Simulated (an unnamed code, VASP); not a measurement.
# Two plane-wave programs on MgO2

INCAR

```
SYSTEM = MgO2
ALGO = Fast
EDIFF = 1E-6
ENCUT = 520
GGA = PE
ISIF = 2
ISMEAR = 0
LASPH = .True.
LCHARG = .False.
LREAL = .False.
LWAVE = .False.
NBANDS = 40
NELM = 80
PREC = Accurate
SIGMA = 0.02
```

The input KPOINTS:

```
k-points
0
Gamma
  6 6 6
  0 0 0
```

Contents of POSCAR:

```
MgO2
1.0
    4.8949360929      0.0000000000      0.0000000000
    0.0000000000      4.8949360929      0.0000000000
    0.0000000000      0.0000000000      4.8949360929
Mg O
4 8
Direct
    0.0000000000      0.5000000000      0.5000000000
    0.5000000000      0.5000000000      0.0000000000
    0.5000000000      0.0000000000      0.5000000000
    0.0000000000      0.0000000000      0.0000000000
    0.4114909327      0.0885090673      0.9114909327
    0.0885090673      0.9114909327      0.4114909327
    0.9114909327      0.4114909327      0.0885090673
    0.5885090673      0.5885090673      0.5885090673
    0.4114909327      0.4114909327      0.4114909327
    0.0885090673      0.5885090673      0.9114909327
    0.9114909327      0.0885090673      0.5885090673
    0.5885090673      0.9114909327      0.0885090673
```

Input for the unnamed code:

```yaml
crystal:
  lattice:
    - [4.8949360929, 0.0, 0.0]
    - [0.0, 4.8949360929, 0.0]
    - [0.0, 0.0, 4.8949360929]
  atoms:
    - { symbol: Mg, position: [0.0, 0.5, 0.5] }
    - { symbol: Mg, position: [0.5, 0.5, 0.0] }
    - { symbol: Mg, position: [0.5, 0.0, 0.5] }
    - { symbol: Mg, position: [0.0, 0.0, 0.0] }
    - { symbol: O, position: [0.4114909327, 0.0885090673, 0.9114909327] }
    - { symbol: O, position: [0.0885090673, 0.9114909327, 0.4114909327] }
    - { symbol: O, position: [0.9114909327, 0.4114909327, 0.0885090673] }
    - { symbol: O, position: [0.5885090673, 0.5885090673, 0.5885090673] }
    - { symbol: O, position: [0.4114909327, 0.4114909327, 0.4114909327] }
    - { symbol: O, position: [0.0885090673, 0.5885090673, 0.9114909327] }
    - { symbol: O, position: [0.9114909327, 0.0885090673, 0.5885090673] }
    - { symbol: O, position: [0.5885090673, 0.9114909327, 0.0885090673] }
basis:
  ecutwfc: 420
kpoints:
  mp_grid: { grid: [6, 6, 6] }
hamiltonian:
  xc: pbe
scf:
  occupations: { method: gaussian, width: 0.02 }
output:
  forces: false
  stress: false
  eigenvalues: true
  eigenstates:
    kpoints:
      - [0.0, 0.0, 0.0]
      - [0.015581066, 0.0, 0.0]
      - [-0.015581066, 0.0, 0.0]
      - [0.0, 0.015581066, 0.0]
      - [0.0, -0.015581066, 0.0]
      - [0.0, 0.0, 0.015581066]
      - [0.0, 0.0, -0.015581066]
      - [0.011017477, 0.011017477, 0.0]
      - [-0.011017477, -0.011017477, 0.0]
      - [0.011017477, 0.0, 0.011017477]
      - [-0.011017477, 0.0, -0.011017477]
      - [0.0, 0.011017477, 0.011017477]
      - [0.0, -0.011017477, -0.011017477]
      - [0.008995732, 0.008995732, 0.008995732]
      - [-0.008995732, -0.008995732, -0.008995732]
      - [0.229167, 0.229167, 0.229167]
      - [0.244748066, 0.229167, 0.229167]
      - [0.213585934, 0.229167, 0.229167]
      - [0.229167, 0.244748066, 0.229167]
      - [0.229167, 0.213585934, 0.229167]
      - [0.229167, 0.229167, 0.244748066]
      - [0.229167, 0.229167, 0.213585934]
      - [0.240184477, 0.240184477, 0.229167]
      - [0.218149523, 0.218149523, 0.229167]
      - [0.240184477, 0.229167, 0.240184477]
      - [0.218149523, 0.229167, 0.218149523]
      - [0.229167, 0.240184477, 0.240184477]
      - [0.229167, 0.218149523, 0.218149523]
      - [0.238162732, 0.238162732, 0.238162732]
      - [0.220171268, 0.220171268, 0.220171268]
    e_range: [-5.355722, 5.355722]
checkpoint:
  read: start.run
  write: ck
  compress: false
  write_wavefunctions: false
  write_every: 100000
```

The cell is a database's computed one.

Alike in both runs: task single point; functional PBE; k mesh 6 × 6 × 6; occupations gaussian, width 0.02 eV; no spin polarisation.

```csv
,VASP,unnamed code
version,VASP 6.6.1,unnamed code
potentials or method,"VASP PAW PBE potentials, release 64 (Mg, O)","scalar-relativistic, plane waves, PAW"
plane-wave cutoff (eV),520,420
valence electrons in the cell,56,88
```

The unnamed code gave:

* gap on the k mesh at the Fermi level (eV): 3.87
* least direct gap on the mesh (eV): 3.98

Problem. Which values does VASP return?

Solution. gap on the k mesh at the Fermi level (eV): 3.85; least direct gap on the mesh (eV): 3.95.

The two sets of potentials don't hold the same shells in valence.

A k mesh can miss the band edges. PBE gaps usually lie below the measured ones, often by a third to a half.

Run times:

|  | unnamed code | VASP |
| --- | --- | --- |
| wall time | 6 s | not given |
| run on | 2 threads | 1 core |
| processor | Intel Xeon Platinum 8488C (Sapphire Rapids) | Intel Xeon 6975P-C (Granite Rapids) |
| launch command | `dft run input.yaml --threads 2 --pin off --max-ram 5120MiB --backend cpu --events-out ev --progress --plain --runs-dir out` | `mpirun -np 1 vasp_std > vasp.out` |

Each run was timed once on a shared host, so it is rough. A time includes anything else that the run computed. The unnamed code was a development build.
